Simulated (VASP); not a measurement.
The system is TiCd.

```xyz
4
Lattice="2.9040 0.0000 0.0000 0.0000 2.9040 0.0000 0.0000 0.0000 8.9540" Properties=species:S:1:pos:R:3 pbc="T T T"
Cd    1.4520    0.0000    7.7900
Cd    0.0000    1.4520    1.1640
Ti    1.4520    0.0000    3.5100
Ti    0.0000    1.4520    5.4440
```

- Program: VASP 6.6.1
- Task: relaxation of cell and atoms
- Functional: r2SCAN
- Potentials or basis: VASP PAW PBE potentials, release 64 (Cd, Ti_sv)
- Cutoff: 600 eV
- k mesh: 9 × 9 × 3
- Occupations: methfessel-paxton, width 0.1 eV
- Spin: no spin polarisation

At the start: pressure -0.2 GPa; volume 18.88 Å³/atom.

How do energy, volume and symmetry change on relaxing?

Over 9 steps the energy falls by 2.7 meV/atom and the volume is 18.86 Å³/atom (-0.1 %); space group P4/nmm (No. 129, to 0.05 Å).

The path:
```tsv
step	energy change (eV)	largest force (eV/Å)	pressure (GPa)	volume (Å³)
1	0.0000	0.2173	-0.20	75.51
2	-0.0053	0.1487	0.08	75.25
3	-0.0086	0.0329	0.61	74.81
4	-0.0095	0.0966	-0.42	75.67
5	-0.0100	0.0745	-0.03	75.36
6	-0.0105	0.0391	-0.02	75.41
7	-0.0107	0.0060	0.00	75.48
8	-0.0107	0.0059	-0.01	75.48
9	-0.0107	0.0028	0.01	75.45
```

Final structure:
```
CELL_PARAMETERS angstrom
2.88541 0.00000 0.00000
0.00000 2.88541 0.00000
0.00000 0.00000 9.06262
ATOMIC_POSITIONS crystal
Cd 0.50000 0.00000 0.86581
Cd 0.00000 0.50000 0.13419
Ti 0.50000 0.00000 0.39222
Ti 0.00000 0.50000 0.60778
```

Caveat: the PAW data sets were made with another functional, which shifts forces and pressure a little.

Time and hardware: the r2SCAN cell relaxation behind this (4 atoms in its input) needed 25 min on one MPI rank of Intel Xeon Platinum 8488C (Sapphire Rapids). The command was `mpirun -np 1 vasp_std > vasp.out`. The host was shared, so the time is rough.
